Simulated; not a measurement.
## Response of NbN to small distortions

```
CELL_PARAMETERS angstrom
0.00000 2.19450 2.19450
2.19450 0.00000 2.19450
2.19450 2.19450 0.00000
ATOMIC_POSITIONS crystal
Nb 0.50000 0.50000 0.50000
N 0.00000 0.00000 0.00000
```

Atom numbers follow the list: Nb1, N2.

The cell is COD entry 1538667, as deposited and not checked against the literature; nothing was relaxed.

All numbers below come from DFT, PBEsol, all-electron PAW with datasets made for the crystal, scalar-relativistic.

Numerical set-up: a Γ-centred 14×14×14 k mesh, Fermi–Dirac smearing of 0.08 eV, cutoff 360 eV (chosen by the program for this cell), no spin polarisation.

The unchanged cell is at -1.93 GPa.

In a metal, stresses and small energies carry noise from the k mesh.

x, y and z are the Cartesian axes of the cell as listed; fractional coordinates follow a strain, and an engineering shear is twice the off-diagonal strain component.

(1) One change gave: energy change under 1 meV/atom; stress change (xx, yy, zz, yz, xz, xy) 0.03, 0.03, 0.03, -0.76, -0.76, -0.76 GPa, compression positive. Which change was it?
A. equal xy, yz and zx engineering shear strains of -2 %
B. equal xy, yz and zx engineering shear strains of -1 %
C. equal xy, yz and zx engineering shear strains of +1 %
D. equal xy, yz and zx engineering shear strains of +2 %

Answers

(1) C. For equal xy, yz and zx engineering shear strains of -2 %: energy change +3 meV/atom; stress change (xx, yy, zz, yz, xz, xy) 0.10, 0.10, 0.10, 1.60, 1.60, 1.60 GPa, compression positive. For equal xy, yz and zx engineering shear strains of -1 %: energy change under 1 meV/atom; stress change (xx, yy, zz, yz, xz, xy) 0.03, 0.03, 0.03, 0.79, 0.79, 0.79 GPa, compression positive. For equal xy, yz and zx engineering shear strains of +2 %: energy change +3 meV/atom; stress change (xx, yy, zz, yz, xz, xy) 0.11, 0.11, 0.11, -1.45, -1.45, -1.45 GPa, compression positive.

Time and hardware: 5 timed runs behind this (inputs of 2 atoms) took 7.6 to 17 s of wall time each (median 17 s), on one thread of Intel Xeon 6975P-C (Granite Rapids) or Intel Xeon Platinum 8488C (Sapphire Rapids). Launch command: `dft run input.yaml --threads 1 --pin off --max-ram 3072MiB --backend cpu --events-out ev --progress --plain --runs-dir out`. The hosts were shared, and the program was a development build.
